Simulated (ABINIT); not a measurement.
TaN:

```
Ta N
1.0
     0.00000    2.21132    2.21132
     2.21132    0.00000    2.21132
     2.21132    2.21132    0.00000
Ta N
1 1
Cartesian
  2.2113 2.2113 2.2113
  0.0000 0.0000 0.0000
```

The cell comes from a database or a generator and needn't be the stable form of this composition.

- Program: ABINIT 10.8.3 (patched build)
- Task: single point
- Functional: PBE
- Potentials or basis: JTH PAW PBE v2.0
- Cutoff: 707 eV
- k mesh: 10 × 10 × 10
- Occupations: fermi-dirac, width 0.05 eV
- Spin: no spin polarisation

On this cell: pressure -1.6 GPa; largest force zero by symmetry; band gap on the k mesh none (metal or under the smearing width).

The same run follows on a disturbed copy (atoms moved at random, drawn with an rms of 0.05 Å):

```
CELL_PARAMETERS angstrom
0.00000 2.21132 2.21132
2.21132 0.00000 2.21132
2.21132 2.21132 0.00000
ATOMIC_POSITIONS crystal
Ta 0.51353 0.48421 0.52898
N 0.98710 0.98530 0.01570
```

Question: What does the disturbed cell give?

Answer: The energy (extrapolated to zero smearing) moves by +21.0 meV/atom; pressure 0.3 GPa; largest force 0.837 eV/Å; band gap on the k mesh none (metal or under the smearing width).

Forces on the atoms (eV/Å):
```
Ta  -0.208 -0.682 -0.438
N    0.208  0.682  0.438
```

Stress tensor (GPa, compression positive):
```
-0.95 -0.18 -0.08
-0.18  1.73 -0.32
-0.08 -0.32  0.01
```

Run times: of two timed runs behind this (PBE single point; inputs of 2 atoms), the shorter needed 31 s of wall time and the longer 4.9 min, on one thread of Arm Neoverse V2. Launch command: `abinit run.abi > log 2>&1`. The hosts were shared with other jobs, which can slow a run.
